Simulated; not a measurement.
**Swapping elements in the structure of MoS$_{2}$**

All numbers below come from an electronic-structure code, DFT PBE+D3(BJ), scalar-relativistic, plane waves, PAW. Run with 420 eV cutoff, 12×12×4 k-mesh, Gaussian smearing of 0.02 eV, no spin polarisation.

The relaxed crystal:

```
Mo S
1.0
     3.14929    0.00000    0.00000
    -1.57464    2.72736    0.00000
     0.00000    0.00000   12.09389
Mo S
2 4
Direct
  0.66667 0.33333 0.24978
  0.33333 0.66667 0.75022
  0.33333 0.66667 0.37926
  0.66667 0.33333 0.87969
  0.33333 0.66667 0.12031
  0.66667 0.33333 0.62074
```

Each substitution replaces an element on all its sites; cell and atoms are then relaxed within the symmetry of the start. The crystals needn't be the stable forms of their compositions. Lengths are those of the primitive cell. Mesh and smearing follow each crystal's size and gap, and all runs are without spin polarisation.

Spin-orbit coupling is left out, which matters for the bands and energies of heavy elements.

Question: Give the relaxed structure after Mo→Cr, S→Se.

Answer:
```
Cr Se
1.0
     3.17109    0.00000    0.00000
    -1.58555    2.74625    0.00000
     0.00000    0.00000   12.50603
Cr Se
2 4
Direct
  0.66667 0.33333 0.25005
  0.33333 0.66667 0.74995
  0.33333 0.66667 0.37569
  0.66667 0.33333 0.87559
  0.33333 0.66667 0.12441
  0.66667 0.33333 0.62431
```
Symmetry: P6_3/mmc, No. 194, hexagonal system. The conventional cell has a = 3.171 Å, b = 3.171 Å, c = 12.506 Å, α = 90.00°, β = 90.00°, γ = 120.00°. Cr (site symmetry -6m2) is surrounded by 6 Se at 2.41 Å. Around Se (site symmetry 3m) lie 3 Cr at 2.41 Å.

Question: Give the relaxed structure after S→Te.

Answer:
```
Mo Te
1.0
     3.49535    0.00000    0.00000
    -1.74768    3.02707    0.00000
     0.00000    0.00000   13.69062
Mo Te
2 4
Direct
  0.66667 0.33333 0.25012
  0.33333 0.66667 0.74988
  0.33333 0.66667 0.38288
  0.66667 0.33333 0.88265
  0.33333 0.66667 0.11735
  0.66667 0.33333 0.61712
```
Symmetry: P6_3/mmc, No. 194, hexagonal system. The conventional cell has a = 3.495 Å, b = 3.495 Å, c = 13.691 Å, α = 90.00°, β = 90.00°, γ = 120.00°. Mo (site symmetry -6m2) is surrounded by 6 Te at 2.72 Å. Te (site symmetry 3m) has 3 Mo at 2.72 Å as nearest neighbours.

Time and hardware: 9 of the runs behind this (inputs of 6 atoms) needed 10 s to 2.1 min of wall time each (median 33 s), on one thread of AMD EPYC 9R45 (Zen 5) or Intel Xeon 6975P-C (Granite Rapids). Launch command: `dft run input.yaml --threads 1 --pin off --max-ram 2560MiB --backend cpu --events-out ev --progress --plain --runs-dir out`. The hosts were shared with other jobs. The program was a development build.
